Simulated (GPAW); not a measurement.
Set up this calculation in GPAW 26.7.0, as an ASE script.

| Property | Result |
| --- | --- |
| Task | band structure |
| Functional | r2SCAN |
| Potentials or basis | GPAW PAW data sets (gpaw-data 1.2.1) |
| Cutoff | 600 eV |
| Basis | pw |
| k mesh | 9 × 9 × 5 |
| Occupations | fermi-dirac, width 0.05 eV |
| Spin | no spin polarisation |
| Maxiter | 150 |
| Band path | GMKGALHA,LM,KH |
| Band points | 80 |

TiS2:

```xyz
3
Lattice="3.4120 0.0000 0.0000 -1.7060 2.9549 0.0000 0.0000 0.0000 5.6950" Properties=species:S:1:pos:R:3 pbc="T T T"
Ti    0.0000    0.0000    0.0000
S     1.7060    0.9850    4.2713
S     0.0000    1.9699    1.4238
```

One way to write it, as run:

run.py

```python
from ase import Atoms
from ase.dft.bandgap import bandgap
from ase.io import write
from ase.units import GPa
from gpaw import GPAW, PW

atoms = Atoms(['Ti', 'S', 'S'],
              cell=[[3.412, 0.0, 0.0],
                    [-1.706, 2.9548786777, 0.0],
                    [0.0, 0.0, 5.695]],
              scaled_positions=[[0.0, 0.0, 0.0],
                                [0.6666666667, 0.3333333333, 0.75],
                                [0.3333333333, 0.6666666667, 0.25]],
              pbc=True)

calc = GPAW(mode=PW(600),
            xc='MGGA_X_R2SCAN+MGGA_C_R2SCAN',
            kpts={'size': (9, 9, 5), 'gamma': True},
            occupations={'name': 'fermi-dirac', 'width': 0.05},
            nbands=24,
            convergence={'density': 1e-05, 'energy': 1e-05},
            maxiter=150,
            txt='gpaw.txt')
atoms.calc = calc
energy = atoms.get_potential_energy()
forces = atoms.get_forces()
stress = atoms.get_stress()
calc.write('gs.gpw')
write('result.traj', atoms)
print(f'Energy: {energy:.6f} eV')
print('Forces (eV/A):')
print(forces.round(4))
print('Stress (GPa):', (stress / GPa).round(3))
print('Fermi level:', round(calc.get_fermi_level(), 4), 'eV')
print(f'Gap: {bandgap(calc)[0]:.4f} eV, direct: {bandgap(calc, direct=True)[0]:.4f} eV')

path = atoms.cell.bandpath('GMKGALHA,LM,KH', npoints=80, eps=1e-4)
bs_calc = calc.fixed_density(kpts=path, symmetry='off', nbands=37,
                             convergence={'bands': 'CBM+6.0', 'eigenstates': 1e-6}, txt='bands.txt')
bs = bs_calc.band_structure()
bs.write('bs.json')
print(f'Gap on the path: {bandgap(bs_calc)[0]:.4f} eV')
```

Potentials or basis: GPAW PAW data sets (gpaw-data 1.2.1), pw.

Run with:

```bash
$ OMP_NUM_THREADS=1 python run.py
```

It gave:

- Pressure: -0.1 GPa
- Largest force: 0.275 eV/Å
- Band gap on the k mesh: 0.14 eV, indirect (least direct gap 0.62 eV)
- Band gap along the path: 0.11 eV, indirect (least direct gap 0.62 eV)

Caveat: the PAW data sets were made with another functional, which shifts forces and pressure a little.

It took 4.2 min on 1 thread of Arm Neoverse V1, with other jobs on the host, peak memory 0.45 GiB.
